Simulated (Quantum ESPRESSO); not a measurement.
## TiRh under changes of volume

One of the cells (14.955 Å³/atom); the others are scaled copies at fixed shape and fractional positions:

```
CELL_PARAMETERS angstrom
2.98800 0.00000 0.00000
0.00000 2.98800 0.00000
0.00000 0.00000 3.35000
ATOMIC_POSITIONS crystal
Rh 0.00000 0.00000 0.00000
Ti 0.50000 0.50000 0.50000
```

```yaml
Program: Quantum ESPRESSO 7.5
Functional: PBEsol
Potentials_or_basis: GBRV 1.5 PBEsol
Cutoff: 612 eV
Density_cutoff: 4898 eV
k_mesh: 9 × 9 × 8
Occupations: fermi-dirac, width 0.05 eV
Spin: no spin polarisation
```

| volume (Å³/atom) | energy over the lowest point (meV/atom) | pressure (GPa) |
| --- | --- | --- |
| 14.057 | 6.87 | 6.1 |
| 14.356 | 0.00 | 1.4 |
| 14.656 | 1.54 | -2.9 |
| 14.955 | 10.60 | -6.7 |
| 15.254 | ? | ? |
| 15.553 | 48.17 | -13.1 |
| 15.852 | 75.33 | -15.8 |

Task: What does the run at 15.254 Å³/atom give?

Result: Energy over the lowest point 26.38 meV/atom; pressure -10.1 GPa.

Worked out: A Birch-Murnaghan fit of order 3 (a polynomial in V^(-2/3)) to the other rows has its minimum at 14.45 Å³/atom with B0 = V·E''(V) = 210 GPa and B' = 4.4 at fixed shape and positions, which overstates the stiffness. It gives 26.38 meV/atom at 15.254 Å³/atom, against the run's 26.38, and -dE/dV = -10.1 GPa, against -10.1.

Energies are extrapolated to zero smearing.

Run times: 7 timed runs behind this (PBEsol single point; inputs of 2 atoms) took 16 to 22 s of wall time each (median 18 s), on 2 MPI ranks of Arm Neoverse V2. Launch command: `OMP_NUM_THREADS=1 mpirun -n 2 pw.x -nk 2 -in pw.in > pw.out`. The hosts were shared, so the times are rough.
